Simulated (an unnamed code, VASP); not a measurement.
# One calculation of CaS (Oldhamite), two programs

```xyz
2
Lattice="0.0000 2.8430 2.8430 2.8430 0.0000 2.8430 2.8430 2.8430 0.0000" Properties=species:S:1:pos:R:3 pbc="T T T"
Ca    0.0065   -0.0216   -0.0003
S     2.8451    2.8682    2.8768
```

Change from the starting cell: atoms moved at random, drawn with an rms of 0.05 Å.

Alike in both runs: task single point; functional PBE; k mesh 8 × 8 × 8; occupations fermi-dirac, width 0.05 eV; no spin polarisation.

```csv
,VASP,unnamed code
version,VASP 6.6.1,unnamed code
potentials or method,"VASP PAW PBE potentials, release 64 (Ca_sv, S)",unnamed-code PAW
plane-wave cutoff (eV),520,420
valence electrons in the cell,16,16
```

|  | VASP | unnamed code | unnamed code less VASP |
| --- | --- | --- | --- |
| gap on the k mesh at the Fermi level (eV) | 2.36 | 2.36 | +0.005 |
| least direct gap on the mesh (eV) | 3.16 | 3.17 | +0.005 |
| pressure (GPa) | 1.0 | 0.9 | -0.16 |
| largest component of the traceless stress (GPa) | 0.09 | 0.09 | -0.001 |
| rms of the force components (eV/Å) | 0.110 | 0.108 | -0.0017 |

Atom by atom the forces differ by 0.002 eV/Å (rms over components).

A k mesh can miss the band edges.

Cost of the runs:

- unnamed code: 6 s of wall time on 2 threads of an Arm Neoverse V1, started by `dft run input.yaml --threads 2 --pin off --max-ram 5120MiB --backend cpu --events-out ev --progress --plain --runs-dir out`.

Each time is that of a single run on a host shared with other jobs, which can slow it. A run may also have computed things that aren't shown. The unnamed code was a development build.
